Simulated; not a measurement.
# CaWO4: a ladder of calculations

Cell of run 1: a COD entry (listed for 2.0 GPa).

Space group I4_1/a:1 (No. 88); a = 5.1936, c = 11.2550 Å.

```
site  Wyckoff  site symmetry       x       y       z
  Ca       4a           -4..  0.0000  0.5000  0.2500
   W       4b           -4..  0.5000  0.0000  0.2500
   O      16f              1  0.6523  0.7545  0.3429
```

One atom of each set is listed; the run and its k-mesh use a cell of 12 atoms with edges of 6.72, 6.72, 6.72 Å.

Relaxed positions (PBE, cell held):

Ca (0.0000, 0.5000, 0.2500)
W (0.5000, 0.0000, 0.2500)
O (0.6580, 0.7570, 0.3371)

All runs are DFT with the program (plane waves and PAW, scalar-relativistic unless spin–orbit coupling is named, Γ-centred meshes, Fermi–Dirac smearing where given) in this cell.

Run 1: PBE, atoms as given; 420 eV, 6×6×6 k-points, smearing 0.02 eV.
Run 2: PBE, atoms relaxed; 420 eV, 6×6×6 k-points, smearing 0.02 eV.
Run 3: r2SCAN, at the relaxed atoms; 500 eV, 6×6×6 k-points, smearing 0.02 eV.

```tsv
run	Ca V_zz (η)	W V_zz (η)	O V_zz (η)
1	-2.32 (0.00)	3.51 (0.00)	2.68 (0.41)
2	-1.22 (0.00)	15.04 (0.00)	2.26 (0.47)
3	?	?	?
```

V_zz in 10²¹ V/m².

Problem. Estimate the row of run 3.

Solution. Ca: -1.25 (0.00); W: 15.18 (0.00); O: 2.53 (0.43). It lies nearest to run 2, from whose tensors on these sites it differs by 0.27 at most (largest principal value of the difference, on O). Taken one at a time, the positions of the atoms (as given or relaxed) move the tensors on these sites by up to 11.53 (largest principal value of the change, on W), the functional (r2SCAN with its higher cutoff) by 0.27 (O).

Without spin–orbit coupling the gradients at and beside W can be off by some per cent, at some sites by more. In runs 1, 3 the atoms aren't at the calculated equilibrium (largest force 1.5, 0.47 eV/Å). The cell isn't the equilibrium one in run 2 (calculated pressure 6 GPa), and the entry's cell may itself be off.

Cost: 3 timed runs behind this (inputs of 12 atoms) took 23 to 66 s of wall time each, on one thread of Arm Neoverse V2. Launch command: `dft run input.yaml --threads 1 --pin off --max-ram 2560MiB --backend cpu --events-out ev --progress --plain --runs-dir out`. The hosts were shared, so the times are rough. The program was a development build.
